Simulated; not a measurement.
MnSe: the effect of functional

MnSe:

```
Se Mn
1.0
     0.00000    2.78792    2.78792
     2.78792    0.00000    2.78792
     2.78792    2.78792    0.00000
Se Mn
1 1
Direct
  0.50000 0.50000 0.50000
  0.00000 0.00000 0.00000
```

The cell is a database's computed one.

The cell isn't the ideal one: volume scaled by 1.06.

Alike in all runs:

- Program: an electronic-structure code
- Task: single point
- Potentials or basis: all-electron LAPW, scalar-relativistic
- Basis error allowed: 0.001 eV/atom
- k mesh: 8 × 8 × 8
- Occupations: fermi-dirac, width 0.05 eV
- Spin: collinear spin, ferromagnetic start
- Starting moments: [0.0, 4.0] μB

```tsv
functional	cutoff	gap on the mesh (eV)	pressure (GPa)	moment (μB)
LDA	221 eV (chosen from the basis error)	none	-11.2	4.72
PBEsol	220 eV (chosen from the basis error)	?	?	?
r2SCAN	220 eV (chosen from the basis error)	0.39	-3.8	5.00
```

Problem. What does the run with functional PBEsol give?

Solution. gap on the mesh none; pressure -8.1 GPa; moment 4.81 μB.

Caveats: a cell with one magnetic atom can't hold antiferromagnetic order, which such compounds often take; semilocal functionals often make such compounds metallic where correlation or magnetic order opens a gap, which also shifts bond lengths (some runs).

A k mesh can miss the band edges.

A gap of «none» marks a metal or a gap under the smearing width.

Wall-clock times with 2 atoms in the input: PBEsol single point, 9.8 s; LDA single point, 10 s; r2SCAN single point, 22 s. They ran on 2 threads of Intel Xeon Platinum 8259CL (Skylake/Cascade Lake). The times give a sense of scale, and aren't a controlled comparison. The hosts were shared with other jobs. The program was a development build.
